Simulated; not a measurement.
The system is YC2.

```xyz
3
Lattice="-1.8385 1.8385 3.0941 1.8385 -1.8385 3.0941 1.8385 1.8385 -3.0941" Properties=species:S:1:pos:R:3 pbc="T T T"
Y     0.0000    0.0000    0.0000
C     0.0000    0.0000    3.7432
C     0.0000    0.0000    2.4450
```

Base run:

```yaml
Program: an electronic-structure code
Functional: r2SCAN
Potentials_or_basis: built-in PAW
Cutoff: "500 eV (not typed: the program's choice for these potentials)"
k_mesh: 10 × 10 × 10
Occupations: fermi-dirac, width 0.05 eV
Spin: no spin polarisation
Hubbard_terms: Y d U = 4 eV
```

Its results: band gap on the k mesh none (metal or under the smearing width); pressure 3.9 GPa; largest force 0.137 eV/Å.

Question: The run is repeated on the same cell with these changes: hubbard terms from Y d U = 4 eV to Y d U = 5 eV. What comes out?

Answer: Band gap on the k mesh none (metal or under the smearing width); pressure 5.1 GPa; largest force 0.116 eV/Å.

Caveats: U without spin polarisation on a metal has little footing; the PAW data sets come from PBE, with cores solved anew for the run's functional, which leaves a small shift of forces and pressure; the U is typed as a test and isn't derived for this compound.

Of two timed runs behind this (r2SCAN+U band structure; inputs of 3 atoms), the shorter took 8.2 s of wall time and the longer 8.7 s, on 2 threads of Arm Neoverse V2. Launch command: `dft run input.yaml --threads 2 --pin off --max-ram 5632MiB --backend cpu --events-out ev --progress --plain --runs-dir out`. The hosts were shared with other jobs. The program was a development build.
